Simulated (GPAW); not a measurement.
**GaAs: single point with PBE**

The system is GaAs.

```xyz
2
Lattice="-2.4781 2.6317 1.4848 2.4781 -2.6317 1.4848 2.4781 2.6317 -1.4848" Properties=species:S:1:pos:R:3 pbc="T T T"
As    0.0000    0.0000    2.8284
Ga    0.0000    2.6317    0.3031
```

Measurements of this composition are mostly on another form, of space group No. 216.

- Program: GPAW 26.7.0
- Task: single point
- Functional: PBE
- Potentials or basis: GPAW PAW data sets (gpaw-data 1.2.1)
- Cutoff: 600 eV
- Basis: pw
- k mesh: 10 × 10 × 10
- Occupations: fermi-dirac, width 0.05 eV
- Spin: no spin polarisation
- Maxiter: 150

```json
{
 "Pressure": "0.0 GPa",
 "Largest force": "0.007 eV/Å",
 "Band gap on the k mesh": "none (metal or under the smearing width)"
}
```

Forces on the atoms (eV/Å):
```
As   0.000  0.000 -0.007
Ga   0.000  0.000  0.007
```

Stress tensor (GPa, compression positive):
```
 0.62  0.00  0.00
 0.00 -0.62  0.00
 0.00  0.00  0.03
```

Levels at points of the mesh, in eV from the Fermi level:
```csv
k point,band 2,band 3,band 4,band 5,band 6,band 7
"(0.00, 0.00, 0.00)",-3.01,-2.27,-1.92,4.00,4.31,7.68
"(0.50, 0.00, 0.00)",-6.22,-1.95,-1.34,-0.82,2.15,3.46
"(0.50, 0.00, 0.50)",-5.73,-2.68,-2.05,-1.88,3.33,4.32
"(0.50, 0.50, 0.00)",-8.62,-0.38,2.03,2.80,2.99,4.12
"(0.50, 0.50, 0.50)",-5.88,-5.64,-5.38,2.86,6.24,10.76
```

Wall time 43 s on 1 thread of Arm Neoverse V2, with other jobs on the host, peak memory 0.22 GiB.
